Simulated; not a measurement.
NaMgAs: what symmetry allows forces and stress to be

```
Na Mg As
1.0
     4.42200    0.00000    0.00000
     0.00000    4.42200    0.00000
     0.00000    0.00000    7.13800
Na Mg As
2 2 2
Direct
  0.50000 0.00000 0.65390
  0.00000 0.50000 0.34610
  0.00000 0.03392 0.00000
  0.50000 0.50000 0.00000
  0.50000 0.00000 0.22340
  0.00000 0.50000 0.77660
```

Computed with an electronic-structure code, DFT PBE, scalar-relativistic, plane waves, PAW.

Plane waves to 420 eV, a k mesh through Γ of 6×6×4 on the computed 6-atom cell and Gaussian smearing (0.02 eV); no spin polarisation.

This distorted cell has space group Pm, with 2 operations.

Q: Without a calculation: in which directions can each atom feel a force?

A: A force must be left unchanged by every operation that keeps its atom in place, so it lies in the space that those operations leave fixed. Atoms that the group maps onto each other feel forces of one size.
```csv
atom,site symmetry,operations at the site,equivalent to atom,allowed force (Cartesian)
Na1,m,2,1,"in the plane normal to (1.00, 0.00, 0.00)"
Na2,m,2,2,"in the plane normal to (1.00, 0.00, 0.00)"
Mg3,m,2,3,"in the plane normal to (1.00, 0.00, 0.00)"
Mg4,m,2,4,"in the plane normal to (1.00, 0.00, 0.00)"
As5,m,2,5,"in the plane normal to (1.00, 0.00, 0.00)"
As6,m,2,6,"in the plane normal to (1.00, 0.00, 0.00)"
```

That leaves 12 independent force components of 18, tied by 2 conditions that the forces sum to zero, so 10 remain. A relaxation in this cell that keeps the symmetry moves the atoms in these directions alone.

Q: And the stress tensor?

A: It must be invariant under the point group, which leaves 4 independent components: xz, xy vanish.

Q: Do the computed values obey this?

A: Yes. Forces (eV/Å):
```
Na1  0.000 -0.005 -0.308
Na2  0.000  0.055  0.323
Mg3  0.000 -0.770  0.086
Mg4  0.000  0.276 -0.002
As5  0.000  0.097 -0.230
As6  0.000  0.347  0.130
```

Stress (GPa, compression positive, xx yy zz yz xz xy): -0.08 0.10 0.24 -0.19 0.00 0.00. The program imposes the same operations on density, forces and stress, so this confirms the analysis and is no independent test of the calculation.

Cost: the PBE single point behind this (6 atoms in its input) took 57 s (wall time) on one thread (processor not recorded). The command was `dft run input.yaml --threads 1 --pin off --max-ram 1331MiB --backend cpu --events-out ev --progress --plain --runs-dir out`. The program was a development build.
